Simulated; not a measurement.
Crystal: NaTiO2.

```
Ti Na O
1.0
     1.50659    0.86983    5.39905
    -1.50659    0.86983    5.39905
     0.00000   -1.73966    5.39905
Ti Na O
1 1 2
Cartesian
  0.0000 0.0000 8.0986
  0.0000 0.0000 0.0000
  0.0000 0.0000 3.8257
  0.0000 0.0000 12.3714
```

The cell comes from a database or a generator and needn't be the stable form of this composition.

Program: an electronic-structure code. Alike in all runs: task single point; potentials or basis built-in PAW; no spin polarisation; cell as given; k mesh 5 × 5 × 5; smearing fermi-dirac 0.05 eV; the mesh is coarse, so values aren't converged.

Question: Order these runs on this cell by their pressure, lowest first.
A. level PBEsol0; cutoff (eV) 420
B. level r2SCAN0; cutoff (eV) 500
C. level B3LYP; cutoff (eV) 420
D. level r2SCANh; cutoff (eV) 500
E. level r2SCAN50; cutoff (eV) 500

Answer: E (-9.6 GPa), A (-8.0 GPa), B (-6.1 GPa), D (-3.8 GPa), C (0.5 GPa).

Caveats: all runs use coarse meshes; an odd number of electrons without spin polarisation forces a metal; a magnetic or distorted state may lie lower; the PAW data sets come from PBE, with cores solved anew for the run's functional, which leaves a small shift of forces and pressure; the thresholds are loose for stress.

Cost: 5 timed runs behind this (inputs of 4 atoms) took 27 s to 1.9 min of wall time each (median 34 s), on 2 threads of AMD EPYC 7R13 (Zen 3) or Arm Neoverse V2, plus one NVIDIA H100 GPU for 4 of the runs. The hosts were shared, and the program was a development build.
